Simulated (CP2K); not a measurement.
# HfS2 (P-3m1) in CP2K: notebook, part 3 of 3

CP2K 2026.2. Earlier steps stand in the parts before.

## (4) Band structure, PBE

hfs2_bands.inp

```
&GLOBAL
  PROJECT hfs2_bands
  RUN_TYPE ENERGY_FORCE
  PRINT_LEVEL LOW
&END GLOBAL
&FORCE_EVAL
  METHOD QS
  STRESS_TENSOR ANALYTICAL
  &DFT
    BASIS_SET_FILE_NAME BASIS_MOLOPT_UZH
    POTENTIAL_FILE_NAME POTENTIAL_UZH
    &MGRID
      CUTOFF 500
      REL_CUTOFF 60
      NGRIDS 4
    &END MGRID
    &QS
      METHOD GPW
      EPS_DEFAULT 1.0E-9
    &END QS
    &KPOINTS
      SCHEME MONKHORST-PACK 8 8 5
      GAMMA_CENTERED T
      SYMMETRY T
      SYMMETRY_BACKEND SPGLIB
    &END KPOINTS
    &SCF
      SCF_GUESS ATOMIC
      EPS_SCF 1.0E-6
      MAX_SCF 100
      ADDED_MOS 15
      CHOLESKY OFF
      EPS_EIGVAL 1.0E-7
      &DIAGONALIZATION ON
        ALGORITHM STANDARD
      &END DIAGONALIZATION
      &MIXING ON
        METHOD BROYDEN_MIXING
        ALPHA 0.4
        BETA 1.5
        NBUFFER 8
      &END MIXING
      &SMEAR ON
        METHOD FERMI_DIRAC
        ELECTRONIC_TEMPERATURE [K] 580.226
      &END SMEAR
    &END SCF
    &XC
      &XC_FUNCTIONAL
        &GGA_X_PBE
        &END GGA_X_PBE
        &GGA_C_PBE
        &END GGA_C_PBE
      &END XC_FUNCTIONAL
    &END XC
    &PRINT
      &KPOINTS ON
      &END KPOINTS
      &MULLIKEN ON
      &END MULLIKEN
      &MO ON
        ENERGIES T
        OCCUPATION_NUMBERS T
        &EACH
          QS_SCF 0
        &END EACH
        ADD_LAST NUMERIC
      &END MO
      &LOWDIN ON
      &END LOWDIN
      &HIRSHFELD ON
        SHAPE_FUNCTION DENSITY
      &END HIRSHFELD
      &BAND_STRUCTURE
        FILE_NAME bands.bs
        ADDED_MOS 2
        &KPOINT_SET
          UNITS B_VECTOR
          NPOINTS 8
          SPECIAL_POINT GAMMA 0.00000000 0.00000000 0.00000000
          SPECIAL_POINT M 0.50000000 0.00000000 0.00000000
          SPECIAL_POINT K 0.33333333 0.33333333 0.00000000
          SPECIAL_POINT GAMMA 0.00000000 0.00000000 0.00000000
          SPECIAL_POINT A 0.00000000 0.00000000 0.50000000
          SPECIAL_POINT L 0.50000000 0.00000000 0.50000000
          SPECIAL_POINT H 0.33333333 0.33333333 0.50000000
          SPECIAL_POINT A 0.00000000 0.00000000 0.50000000
        &END KPOINT_SET
        &KPOINT_SET
          UNITS B_VECTOR
          NPOINTS 8
          SPECIAL_POINT L 0.50000000 0.00000000 0.50000000
          SPECIAL_POINT M 0.50000000 0.00000000 0.00000000
        &END KPOINT_SET
        &KPOINT_SET
          UNITS B_VECTOR
          NPOINTS 8
          SPECIAL_POINT K 0.33333333 0.33333333 0.00000000
          SPECIAL_POINT H 0.33333333 0.33333333 0.50000000
        &END KPOINT_SET
      &END BAND_STRUCTURE
    &END PRINT
  &END DFT
  &SUBSYS
    &CELL
      ABC 3.6396641800 3.6396641800 6.0555624700
      ALPHA_BETA_GAMMA 90.0000000000 90.0000000000 120.0000000002
      PERIODIC XYZ
    &END CELL
    &COORD
      SCALED
      Hf  0.0000000000 0.0000000000 0.0000000000
      S   0.3333333333 0.6666666667 0.2360479500
      S   0.6666666667 0.3333333333 0.7639520500
    &END COORD
    &KIND Hf
      BASIS_SET TZV2P-MOLOPT-PBE-GTH-q12
      POTENTIAL GTH-PBE-q12
    &END KIND
    &KIND S
      BASIS_SET TZV2P-MOLOPT-PBE-GTH-q6
      POTENTIAL GTH-PBE-q6
    &END KIND
    &PRINT
      &ATOMIC_COORDINATES ON
      &END ATOMIC_COORDINATES
      &CELL ON
      &END CELL
      &SYMMETRY ON
      &END SYMMETRY
    &END PRINT
  &END SUBSYS
  &PRINT
    &FORCES ON
    &END FORCES
    &STRESS_TENSOR ON
    &END STRESS_TENSOR
  &END PRINT
&END FORCE_EVAL
```

Potentials or basis: POTENTIAL_UZH Hf GTH-PBE-q12, S GTH-PBE-q6; TZV2P-MOLOPT-PBE-GTH basis.

Launch:

```
$ OMP_NUM_THREADS=1 cp2k.psmp -i hfs2_bands.inp -o hfs2_bands.out
```

hfs2_bands.out:

```text

 CP2K| version string:                                       CP2K version 2026.2
 CP2K| Input file name                                            hfs2_bands.inp

 GLOBAL| Force Environment number                                              1
 GLOBAL| Basis set file name                                    BASIS_MOLOPT_UZH
 GLOBAL| Potential file name                                       POTENTIAL_UZH
 GLOBAL| MM Potential file name                                     MM_POTENTIAL
 GLOBAL| Coordinate file name                                      __STD_INPUT__
 GLOBAL| Method name                                                        CP2K
 GLOBAL| Project name                                                 hfs2_bands
 GLOBAL| Run type                                                   ENERGY_FORCE
 GLOBAL| FFT library                                                       FFTW3
[... 6 lines left out ...]
 GLOBAL| Total number of message passing processes                             1
 GLOBAL| Number of threads for this process                                    1
 GLOBAL| CPU model name                          Intel(R) Xeon(R) Platinum 8488C

 CELL| Volume [angstrom^3]:                                            69.471672
 CELL| Vector a [angstrom]:       3.640     0.000     0.000   |a| =     3.639664
 CELL| Vector b [angstrom]:      -1.820     3.152     0.000   |b| =     3.639664
 CELL| Vector c [angstrom]:       0.000     0.000     6.056   |c| =     6.055562
 CELL| Angle (b,c), alpha [degree]:                                    90.000000
 CELL| Angle (a,c), beta  [degree]:                                    90.000000
 CELL| Angle (a,b), gamma [degree]:                                   120.000000
 CELL| Numerically orthorhombic:                                              NO
 CELL| Periodicity                                                           XYZ

 CELL_REF| Volume [angstrom^3]:                                        69.471672
 CELL_REF| Vector a [angstrom     3.640     0.000     0.000   |a| =     3.639664
 CELL_REF| Vector b [angstrom    -1.820     3.152     0.000   |b| =     3.639664
 CELL_REF| Vector c [angstrom     0.000     0.000     6.056   |c| =     6.055562
 CELL_REF| Angle (b,c), alpha [degree]:                                90.000000
 CELL_REF| Angle (a,c), beta  [degree]:                                90.000000
 CELL_REF| Angle (a,b), gamma [degree]:                               120.000000
 CELL_REF| Numerically orthorhombic:                                          NO
 CELL_REF| Periodicity                                                       XYZ
[... 10 lines left out ...]

  Total number of            - Atomic kinds:                                   2
[... 632 lines left out ...]
                           Hirshfeld Charges

  #Atom  Element  Kind  Ref Charge     Population                    Net charge
      1       Hf     1      12.000         11.622                         0.378
      2       S      2       6.000          6.189                        -0.189
      3       S      2       6.000          6.189                        -0.189

  Total Charge                                                            0.000
 !-----------------------------------------------------------------------------!

 LOWDIN POPULATION ANALYSIS

 #  Atom  Element  Kind  Atomic population                           Net charge
       1     Hf       1         14.234286                             -2.234286
       2     S        2          4.882857                              1.117143
       3     S        2          4.882857                              1.117143
 # Total charge                             24.000000                 -0.000000

 KPOINTS| Band Structure Calculation
 KPOINTS| Number of k-point sets                                               3
 KPOINTS| Number of added MOs/bands                                            2
 KPOINTS| Number of k-points in set    1                                      57
 KPOINTS| In units of b-vector [2pi/Bohr]
 KPOINTS| Special point     1       GAMMA     0.000000     0.000000     0.000000
 KPOINTS| Special point     2           M     0.500000     0.000000     0.000000
 KPOINTS| Special point     3           K     0.333333     0.333333     0.000000
 KPOINTS| Special point     4       GAMMA     0.000000     0.000000     0.000000
 KPOINTS| Special point     5           A     0.000000     0.000000     0.500000
 KPOINTS| Special point     6           L     0.500000     0.000000     0.500000
 KPOINTS| Special point     7           H     0.333333     0.333333     0.500000
 KPOINTS| Special point     8           A     0.000000     0.000000     0.500000
 KPOINTS| Number of k-points in set    2                                       9
 KPOINTS| In units of b-vector [2pi/Bohr]
 KPOINTS| Special point     1           L     0.500000     0.000000     0.500000
 KPOINTS| Special point     2           M     0.500000     0.000000     0.000000
 KPOINTS| Number of k-points in set    3                                       9
 KPOINTS| In units of b-vector [2pi/Bohr]
 KPOINTS| Special point     1           K     0.333333     0.333333     0.000000
 KPOINTS| Special point     2           H     0.333333     0.333333     0.500000

 ENERGY| Total FORCE_EVAL ( QS ) energy [hartree]            -69.898179065098063

 FORCES| Atomic forces [hartree/bohr]
 FORCES|   Atom     x               y               z               |f|
 FORCES|      1  1.00907457E-09 -2.67706223E-09  1.85343740E-09   3.40883028E-09
 FORCES|      2 -1.50612816E-10 -4.33250523E-08  1.87097874E-03   1.87097874E-03
 FORCES|      3 -8.44502205E-10  4.59957835E-08 -1.87098050E-03   1.87098050E-03
 FORCES| Sum     1.39595443E-11 -6.33098432E-12  9.41315834E-11
 FORCES| Total atomic force                                       9.53714068E-11

 STRESS| Analytical stress tensor [bar]
 STRESS|                        x                   y                   z
 STRESS|      x        4.00659056364E+03   1.67687061363E-01   1.35175997544E-03
 STRESS|      y        1.67687061363E-01   4.00667103992E+03   1.49797176511E-01
 STRESS|      z        1.35175997544E-03   1.49797176511E-01   1.28009069606E+04
 STRESS| 1/3 Trace                                             6.93805618807E+03
 STRESS| Determinant                                           2.05494115937E+11

 STRESS| Eigenvectors and eigenvalues of the analytical stress tensor [bar]
 STRESS|                        1                   2                   3
 STRESS| Eigenvalues   4.00645835356E+03   4.00680324745E+03   1.28009069632E+04
 STRESS|      x           0.785279871885      0.619140955528      0.000000154033
 STRESS|      y          -0.619140955440      0.785279871770      0.000017033566
 STRESS|      z           0.000010425219     -0.000013471485      0.999999999855
```

bands.bs:

```text
# Set 1: 8 special points, 57 k-points, 29 bands
#  Special point 1          0.00000000     0.00000000     0.00000000  GAMMA
#  Special point 2          0.50000000     0.00000000     0.00000000  M
#  Special point 3          0.33333333     0.33333333     0.00000000  K
#  Special point 4          0.00000000     0.00000000     0.00000000  GAMMA
#  Special point 5          0.00000000     0.00000000     0.50000000  A
#  Special point 6          0.50000000     0.00000000     0.50000000  L
#  Special point 7          0.33333333     0.33333333     0.50000000  H
#  Special point 8          0.00000000     0.00000000     0.50000000  A
#  Point 1      Spin 1:     0.00000000     0.00000000     0.00000000       0.01754386
#   Band    Energy [eV]     Occupation
       1   -56.58629531     2.00000000
       2   -26.09537390     2.00000000
       3   -25.98582275     2.00000000
       4   -25.98582207     2.00000000
       5    -8.38251492     2.00000000
       6    -6.75576845     2.00000000
[... 21 lines left out ...]
      28    19.77872234     0.00000000
[... 1425 lines left out ...]
      28    22.45920528     0.00000000
      29    22.68675600     0.00000000
#  Point 48     Spin 1:     0.35416666     0.29166666     0.50000000       0.01754386
#   Band    Energy [eV]     Occupation
       1   -56.58302156     2.00000000
       2   -26.12618381     2.00000000
       3   -26.10116613     2.00000000
       4   -26.05426379     2.00000000
       5    -6.90555838     2.00000000
       6    -6.
```

Results:

```yaml
Free_energy: -1902.0262 eV
Pressure: 0.7 GPa
Largest_force: 0.096 eV/Å
Band_gap_on_the_k_mesh: 1.28 eV, indirect (least direct gap 1.98 eV)
Band_gap_along_the_path: 1.26 eV, indirect (least direct gap 2.04 eV)
Mulliken_charges: Hf +0.80; S -0.40 e
Hirshfeld_charges: Hf +0.38; S -0.19 e
```

Forces on the atoms (eV/Å):
```
Hf   0.000  0.000  0.000
S    0.000  0.000  0.096
S    0.000  0.000 -0.096
```

Levels at the corners of the path, in eV from the valence-band top:
```csv
point,band 10,band 11,band 12,band 13,band 14,band 15
Γ,-0.07,-0.06,-0.06,2.11,2.11,2.81
M,-2.34,-1.73,-1.24,1.40,4.17,4.19
K,-1.99,-1.99,-1.60,2.70,3.82,3.82
Γ,-0.07,-0.06,-0.06,2.11,2.11,2.81
A,-1.60,-0.14,-0.14,2.08,2.08,3.04
L,-2.22,-1.07,-0.90,1.26,4.16,4.24
H,-1.99,-1.72,-1.72,2.87,3.54,3.54
A,-1.60,-0.14,-0.14,2.08,2.08,3.04
L,-2.22,-1.07,-0.90,1.26,4.16,4.24
M,-2.34,-1.73,-1.24,1.40,4.17,4.19
K,-1.99,-1.99,-1.60,2.70,3.82,3.82
H,-1.99,-1.72,-1.72,2.87,3.54,3.54
```

Caveat: Mulliken charges move with the basis; spin-orbit coupling is left out, which moves the levels of the heavy elements; this functional lacks dispersion, which binds the layers, so the pressure and a relaxed spacing across them are unreliable; the basis of atomic orbitals isn't converged, which shifts pressures, moduli and gaps.

## (5) The runs side by side

| potentials or basis | gap on the mesh (eV) | pressure (GPa) | largest force (eV/Å) |
| --- | --- | --- | --- |
| GTH_POTENTIALS Hf GTH-PBE-q12, S GTH-PBE-q6; TZVP-MOLOPT-SR-GTH, TZVP-MOLOPT-GTH basis | 1.26 | 0.6 | 0.06 |
| POTENTIAL_UZH Hf GTH-PBE-q12, S GTH-PBE-q6; TZVP-MOLOPT-PBE-GTH basis | 1.27 | 0.8 | 0.12 |
| POTENTIAL_UZH Hf GTH-PBE-q12, S GTH-PBE-q6; TZV2P-MOLOPT-PBE-GTH basis | 1.28 | 0.7 | 0.10 |

Alike in all rows: task band structure; level PBE; no spin polarisation; cell as given; k mesh 8 × 8 × 5; smearing fermi-dirac 0.05 eV.

Caveats: spin-orbit coupling is left out, which moves the levels of the heavy elements; this functional lacks dispersion, which binds the layers, so the pressure and a relaxed spacing across them are unreliable; the basis of atomic orbitals isn't converged, which shifts pressures, moduli and gaps.

Total energies depend on the potentials used, so only differences within one code and one set of settings carry meaning.

## (6) Against experiment

Step 2. Measured gap of HfS2: 1.96 eV (indirect; quoted in “Stress-Tuned Optical Transitions in Layered 1T-MX2 (M= Hf, Zr, Sn; X= S, Se) Crystals”, 2022, arxiv:2210.12074). This calculation gives 1.24 eV (-0.72 eV). Spin-orbit coupling on Hf is left out. The value is that of PBE in an atomic basis (GTH_POTENTIALS Hf GTH-PBE-q12, S GTH-PBE-q6; TZVP-MOLOPT-SR-GTH, TZVP-MOLOPT-GTH basis), whose error adds to the functional's,, without temperature or zero-point motion. Semilocal functionals fall short of measured gaps as a rule. The cell is a database's relaxed one, not the measured one, which moves gaps too.

Step 3. Measured gap of HfS2: 1.96 eV (indirect; quoted in “Stress-Tuned Optical Transitions in Layered 1T-MX2 (M=Hf, Zr, Sn; X=S, Se) Crystals”, 2022, pmc:9565717). This calculation gives 1.25 eV (-0.71 eV). Spin-orbit coupling on Hf is left out. The value is that of PBE in an atomic basis (POTENTIAL_UZH Hf GTH-PBE-q12, S GTH-PBE-q6; TZVP-MOLOPT-PBE-GTH basis), whose error adds to the functional's,, without temperature or zero-point motion. Semilocal functionals fall short of measured gaps as a rule. The cell is a database's relaxed one, not the measured one, which moves gaps too.

Step 4. Against the measured gap of HfS2, 1.96 eV (indirect; quoted in “Stress-Tuned Optical Transitions in Layered 1T-MX2 (M=Hf, Zr, Sn; X=S, Se) Crystals”, 2022, pmc:9565717), the calculated 1.26 eV is off by -0.70 eV. Spin-orbit coupling on Hf is left out. The value is that of PBE in an atomic basis (POTENTIAL_UZH Hf GTH-PBE-q12, S GTH-PBE-q6; TZV2P-MOLOPT-PBE-GTH basis), whose error adds to the functional's,, without temperature or zero-point motion. Semilocal functionals fall short of measured gaps as a rule. The cell is a database's relaxed one, not the measured one, which moves gaps too.
